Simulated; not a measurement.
The system is TePt.

```
Pt Te
1.0
     1.98157    1.14406    6.66103
    -1.98157    1.14406    6.66103
     0.00000   -2.28812    6.66103
Pt Te
2 2
Direct
  0.12967 0.12967 0.12967
  0.87033 0.87033 0.87033
  0.40200 0.40200 0.40200
  0.59800 0.59800 0.59800
```

* Program: an electronic-structure code
* Task: single point
* Functional: PBE
* Potentials or basis: all-electron LAPW, scalar-relativistic
* Cutoff: 311 eV (chosen from the basis error)
* Basis error allowed: 0.001 eV/atom
* k mesh: 8 × 8 × 8
* Occupations: fermi-dirac, width 0.05 eV
* Spin: no spin polarisation

On this cell: pressure 5.0 GPa; largest force 0.380 eV/Å; band gap on the k mesh none (metal or under the smearing width).

The same run follows on a disturbed copy (atoms moved at random, drawn with an rms of 0.05 Å):

```xyz
4
Lattice="1.9816 1.1441 6.6610 -1.9816 1.1441 6.6610 0.0000 -2.2881 6.6610" Properties=species:S:1:pos:R:3 pbc="T T T"
Pt   -0.0211    0.0222    2.5663
Pt   -0.0538    0.0106   17.4149
Te    0.0135   -0.0003    8.0384
Te   -0.0035   -0.0112   11.9243
```

**Question.** What does the disturbed cell give?

**Answer.** The energy (extrapolated to zero smearing) moves by +14.2 meV/atom; pressure 6.0 GPa; largest force 0.920 eV/Å; band gap on the k mesh none (metal or under the smearing width).

Forces on the atoms (eV/Å):
```
Pt   0.124 -0.240  0.524
Pt   0.617 -0.156 -0.664
Te  -0.285  0.176 -0.624
Te  -0.456  0.220  0.764
```

Stress tensor (GPa, compression positive):
```
 6.65 -0.06  0.06
-0.06  6.35  0.24
 0.06  0.24  4.88
```

Of two timed runs behind this (PBE single point; inputs of 4 atoms), the shorter needed 69 s of wall time and the longer 10 min, on 2 threads of Arm Neoverse V2. Launch command: `dft run input.yaml --threads 2 --pin off --max-ram 6144MiB --backend cpu --events-out ev --progress --plain --runs-dir out`. The hosts were shared, so the times are rough. The program was a development build.
